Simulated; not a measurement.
Crystal: EuCd2Sb2.

```
Eu Sb Cd
1.0
     4.74392    0.00000    0.00000
    -2.37196    4.10836    0.00000
     0.00000    0.00000    7.70452
Eu Sb Cd
1 2 2
Direct
  0.00000 0.00000 0.00000
  0.33333 0.66667 0.24559
  0.66667 0.33333 0.75441
  0.33333 0.66667 0.63470
  0.66667 0.33333 0.36530
```

The cell is a database's computed one.

Alike in all runs: program unnamed; functional PBEsol; potentials or basis built-in PAW; cutoff 420 eV (not typed: the program's choice for these potentials); k mesh 7 × 7 × 4; occupations fermi-dirac, width 0.05 eV.

The same cell was started in several ways:

```csv
start,free energy over the lowest (meV/atom),net moment (μB),site or absolute moments (μB),gap
no spin polarisation,1456.2,-,-,none (metal or under the smearing width)
"collinear spin, ferromagnetic start of up to 7 μB",0.0,6.96,Eu +6.85; Sb -0.02; Cd -0.00,none (metal or under the smearing width)
"collinear spin, ferromagnetic start of up to 8.5 μB",0.0,6.96,Eu +6.85; Sb -0.02; Cd -0.00,none (metal or under the smearing width)
"collinear spin, random start of up to 0.53 μB",0.0,6.96,Eu +6.85; Sb -0.02; Cd -0.00,none (metal or under the smearing width)
```

Allowing spin polarisation gains 1456 meV/atom. A still lower state may exist.

Caveats: without U or exact exchange the f levels are misplaced, which can close gaps and shift moments and volumes; spin-orbit coupling is left out, which moves the levels of the heavy elements (some runs); a cell with one magnetic atom can't hold antiferromagnetic order, which such compounds often take (some runs).

Cost: 4 timed runs behind this (PBEsol single point; inputs of 5 atoms) needed 20 to 37 s of wall time each, on one thread of Intel Xeon at 2.3 GHz. Launch command: `dft run input.yaml --threads 1 --pin off --max-ram 3584MiB --backend cpu --events-out ev --progress --plain --runs-dir out`. The hosts were shared with other jobs. The program was a development build.
